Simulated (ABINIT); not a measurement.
# HfN (Fm-3m) in ABINIT: notebook, part 2 of 2

ABINIT 10.8.3 (patched build). The steps go on from the part before.

**4. Band structure, LDA-PZ**

run.abi reads:

```
# Datasets: ground state, then fixed potential
ndtset 2

# Pseudopotentials
pp_dirpath "./"
pseudos "Hf.LDA_PW-JTH.xml, N.LDA_PW-JTH.xml"

# Structure
acell 3.1904657967 3.1904657967 3.1904657967 Angstrom
rprim
     0.0000000000     0.7071067812     0.7071067812
     0.7071067812     0.0000000000     0.7071067812
     0.7071067812     0.7071067812     0.0000000000
ntypat 2
znucl 72 7
natom 2
typat 1 2
xred
     0.0000000000     0.0000000000     0.0000000000
     0.5000000000     0.5000000000     0.5000000000

# Plane-wave basis
ecut 25.0
pawecutdg 47.0

# Exchange and correlation
ixc 2

# Bands and occupations
occopt 3
tsmear 0.05 eV

# SCF cycle
nstep 100

# Output
iomode 3
prtwf 0
prteig 0
prtebands 0
enunit 1
prtden1 1

# Dataset 1
kptopt1 1
ngkpt1 10 10 10
nshiftk1 1
shiftk1 0.0 0.0 0.0
nband1 13
tolvrs1 1.0e-9

# Dataset 2: bands along G-X-W-K-G-L-U-W-L-K
iscf2 -2
getden2 1
nband2 17
nbdbuf2 2
tolwfr2 1.0e-12
kptopt2 -9
ndivsm2 5
prteig2 1
prtvol2 -3
kptbounds2
     0.0000000000     0.0000000000     0.0000000000
     0.5000000000     0.0000000000     0.5000000000
     0.5000000000     0.2500000000     0.7500000000
     0.3750000000     0.3750000000     0.7500000000
     0.0000000000     0.0000000000     0.0000000000
     0.5000000000     0.5000000000     0.5000000000
     0.6250000000     0.2500000000     0.6250000000
     0.5000000000     0.2500000000     0.7500000000
     0.5000000000     0.5000000000     0.5000000000
     0.3750000000     0.3750000000     0.7500000000
```

Potentials or basis: JTH PAW LDA v2.0.

On the command line:

```bash
$ abinit run.abi > log 2>&1
```

run.abo:

```text
.Version 10.8.3 of ABINIT
 DATASET    1 : space group Fm -3 m (#225); Bravais cF (face-center cubic)
================================================================================
 Values of the parameters that define the memory need for DATASET  1.
     intxc =       0    ionmov =       0      iscf =      17    lmnmax =      18
     lnmax =       6     mgfft =      30  mpssoang =       3    mqgrid =    3001
     natom =       2  nloc_mem =       2    nspden =       1   nspinor =       1
    nsppol =       1      nsym =      48    n1xccc =       1    ntypat =       2
    occopt =       3   xclevel =       1
       mpw =         940          nfft =       27000          nkpt =          47
 PAW method is used; the additional fine FFT grid is defined by:
   mgfftf=        40    nfftf =     64000
================================================================================
================================================================================

 DATASET    2 : space group Fm -3 m (#225); Bravais cF (face-center cubic)
================================================================================
 Values of the parameters that define the memory need for DATASET  2.
     intxc =       0    ionmov =       0      iscf =      -2    lmnmax =      18
     lnmax =       6     mgfft =      30  mpssoang =       3    mqgrid =    3001
     natom =       2  nloc_mem =       2    nspden =       1   nspinor =       1
    nsppol =       1      nsym =      48    n1xccc =       1    ntypat =       2
    occopt =       3   xclevel =       1
[... 994 lines left out ...]
 kpt#   4, nband= 17, wtk=  1.00000, kpt=  0.1071  0.0000  0.1071 (reduced coord)
 -60.32015  -28.82710  -28.75112  -28.75112  -14.64432   -2.35996   -1.06351   -1.06351
   1.34464    2.89396    2.89396    4.42062    4.51167    6.50773   13.18091   23.86472
  23.86518
 kpt#   5, nband= 17, wtk=  1.00000, kpt=  0.1429  0.0000  0.1429 (reduced coord)
[... 317 lines left out ...]
   2.92308    5.54085    6.20861    8.59012   10.11562   11.85883   12.81014   15.95483
  17.26212
 kpt#  85, nband= 17, wtk=  1.00000, kpt=  0.4028  0.4028  0.6944 (reduced coord)
 -60.25081  -29.44075  -29.20706  -28.91560  -13.02233   -4.70835   -3.25481   -3.01540
   2.39826    5.72012    6.35627    8.42251    9.77164   11.80762   13.20856   15.73474
  17.86748
 kpt#  86, nband= 17, wtk=  1.00000, kpt=  0.3889  0.3889  0.7222 (reduced coord)
 -60.24867  -29.39344  -29.26452  -28.93641  -13.16192   -4.33874   -3.19250   -2.82125
   1.90239    5.94634    6.54362    8.34204    9.38753   11.53846   13.54841   15.66895
  18.35370
 kpt#  87, nband= 17, wtk=  1.00000, kpt=  0.3750  0.3750  0.7500 (reduced coord)
 -60.24740  -29.39459  -29.26144  -28.95407  -13.27895   -4.01759   -3.16261   -2.63062
   1.44662    6.19252    6.75706    8.39428    8.96632   11.21957   13.42742   16.02377
  18.55113

== END DATASET(S) ==============================================================
================================================================================

 -outvars: echo values of variables after computation  --------
            acell      6.0291065698E+00  6.0291065698E+00  6.0291065698E+00 Bohr
           etotal1    -6.0460009321E+01
            fcart1    -0.0000000000E+00 -0.0000000000E+00 -0.0000000000E+00
                      -0.0000000000E+00 -0.0000000000E+00 -0.0000000000E+00
            rprim      0.0000000000E+00  7.0710678120E-01  7.0710678120E-01
                       7.0710678120E-01  0.0000000000E+00  7.0710678120E-01
                       7.0710678120E-01  7.0710678120E-01  0.0000000000E+00
           strten1     3.4568343815E-04  3.4568343815E-04  3.4568343815E-04
                       0.0000000000E+00  0.0000000000E+00  0.0000000000E+00
           xangst      0.0000000000E+00  0.0000000000E+00  0.0000000000E+00
                       2.2560000000E+00  2.2560000000E+00  2.2560000000E+00
             xred      0.0000000000E+00  0.0000000000E+00  0.0000000000E+00
                       5.0000000000E-01  5.0000000000E-01  5.0000000000E-01
 Calculation completed.
```

Results:

- Free energy: -1645.2007 eV
- Band gap on the k mesh: none (metal or under the smearing width)
- Valence electrons inside the program's atomic spheres: Hf 9.71; N 2.56

Levels at the corners of the path, in eV from the Fermi level:
```
point  band 6  band 7  band 8  band 9  band 10  band 11
    Γ   -3.00   -3.00   -3.00   -0.42    -0.42    -0.42
    X   -5.37   -3.87   -3.66   -3.66     4.04     5.51
    W   -6.19   -5.45   -5.45    1.10     1.10     5.52
    K   -6.35   -5.50   -4.96   -0.89     3.86     4.42
    Γ   -3.00   -3.00   -3.00   -0.42    -0.42    -0.42
    L   -8.92   -6.22   -6.22    3.26     3.67     3.67
    U   -6.35   -5.50   -4.96   -0.89     3.86     4.42
    W   -6.19   -5.45   -5.45    1.10     1.10     5.52
    L   -8.92   -6.22   -6.22    3.26     3.67     3.67
    K   -6.35   -5.50   -4.96   -0.89     3.86     4.42
```

Caveat: the cutoff is too short for stress, so the log's stress isn't used; spin-orbit coupling is left out, which moves the levels of the heavy elements.

**5. Equation of state, SOGGA**

run.abi reads:

```
ndtset 7
getwfk -1
scalecart1 3*0.9795861087
scalecart2 3*0.9864848297
scalecart3 3*0.9932883884
scalecart4 3*1.0000000000
scalecart5 3*1.0066227096
scalecart6 3*1.0131594038
scalecart7 3*1.0196128224

pp_dirpath "./"
pseudos "Hf.GGA_PBE-JTH.xml, N.GGA_PBE-JTH.xml"

acell 3*1.0 Angstrom
rprim
     0.0000000000     2.2560000000     2.2560000000
     2.2560000000     0.0000000000     2.2560000000
     2.2560000000     2.2560000000     0.0000000000
ntypat 2
znucl 72 7
natom 2
typat 1 2
xred
     0.0000000000     0.0000000000     0.0000000000
     0.5000000000     0.5000000000     0.5000000000

ecut 25.0
pawecutdg 47.0

kptopt 1
ngkpt 10 10 10
nshiftk 1
shiftk 0.0 0.0 0.0

ixc -150130

nband 13
occopt 3
tsmear 0.00183747

nstep 100
tolvrs 1.0e-9

iomode 3
prtwf 1
prtden 0
prteig 0
prtebands 0
enunit 1
```

Potentials or basis: JTH PAW PBE v2.0.

On the command line:

```bash
$ abinit run.abi > log 2>&1
```

Hardware: 1 thread of Arm Neoverse V2, shared host.

The run converged. Its results:

- Equilibrium volume: 11.29 Å³/atom
- Bulk modulus: 294 GPa
- Pressure derivative of the bulk modulus: 4.3

Energy against volume, from the lowest point:
| volume (Å³/atom) | energy (meV/atom) |
| --- | --- |
| 10.793 | 21.70 |
| 11.023 | 6.00 |
| 11.252 | 0.00 |
| 11.482 | 2.71 |
| 11.712 | 13.31 |
| 11.941 | 30.94 |
| 12.171 | 54.90 |

Caveat: the cutoff is too short for stress, so the log's stress isn't used; pressures at fixed basis lie under the slope of the energies; the PAW data sets were made with another functional, which shifts forces and pressure a little.

**6. Equation of state, WC**

run.abi reads:

```
# Datasets: one volume each
ndtset 7
getwfk -1
scalecart1 3*0.9795861087
scalecart2 3*0.9864848297
scalecart3 3*0.9932883884
scalecart4 3*1.0000000000
scalecart5 3*1.0066227096
scalecart6 3*1.0131594038
scalecart7 3*1.0196128224

# Pseudopotentials
pp_dirpath "./"
pseudos "Hf.GGA_PBE-JTH.xml, N.GGA_PBE-JTH.xml"

# Structure
acell 3.1904657967 3.1904657967 3.1904657967 Angstrom
rprim
     0.0000000000     0.7071067812     0.7071067812
     0.7071067812     0.0000000000     0.7071067812
     0.7071067812     0.7071067812     0.0000000000
ntypat 2
znucl 72 7
natom 2
typat 1 2
xred
     0.0000000000     0.0000000000     0.0000000000
     0.5000000000     0.5000000000     0.5000000000

# Plane-wave basis
ecut 25.0
pawecutdg 47.0

# k points
kptopt 1
ngkpt 10 10 10
nshiftk 1
shiftk 0.0 0.0 0.0

# Exchange and correlation
ixc 23

# Bands and occupations
nband 13
occopt 3
tsmear 0.05 eV

# SCF cycle
nstep 100
tolvrs 1.0e-9

# Output
iomode 3
prtwf 1
prtden 0
prteig 0
prtebands 0
enunit 1
```

Potentials or basis: JTH PAW PBE v2.0.

On the command line:

```bash
$ abinit run.abi > log 2>&1
```

It converged, with:

```
Equilibrium volume                      : 11.40 Å³/atom
Bulk modulus                            : 288 GPa
Pressure derivative of the bulk modulus : 4.3
```

Energy against volume, from the lowest point:
| volume (Å³/atom) | energy (meV/atom) |
| --- | --- |
| 10.793 | 31.20 |
| 11.023 | 11.23 |
| 11.252 | 1.14 |
| 11.482 | 0.00 |
| 11.712 | 6.88 |
| 11.941 | 20.95 |
| 12.171 | 41.50 |

Caveat: the cutoff is too short for stress, so the log's stress isn't used; pressures at fixed basis lie under the slope of the energies; the PAW data sets were made with another functional, which shifts forces and pressure a little. Spin-orbit coupling is left out, which matters for the levels of Hf.

**7. Overview**

```csv
task,level,potentials or basis,gap on the mesh (eV),V0 of scaled cells (Å³/atom),B0 (GPa)
band structure,BLYP,JTH PAW PBE v2.0,none,-,-
equation of state,PBE,JTH PAW PBE v2.0,-,11.69,269
band structure,LDA-PZ,JTH PAW LDA v2.0,none,-,-
equation of state,SOGGA,JTH PAW PBE v2.0,-,11.29,294
equation of state,WC,JTH PAW PBE v2.0,-,11.40,288
```

Alike in all rows: no spin polarisation; cell as given; k mesh 10 × 10 × 10; cutoff (eV) 680; smearing fermi-dirac 0.05 eV.

Caveats: the PAW data sets were made with another functional, which shifts forces and pressure a little (some runs); pressures at fixed basis lie under the slope of the energies (some runs); spin-orbit coupling is left out, which moves the levels of the heavy elements (some runs).

Total energies depend on the potentials used, so only differences within one code and one set of settings carry meaning.
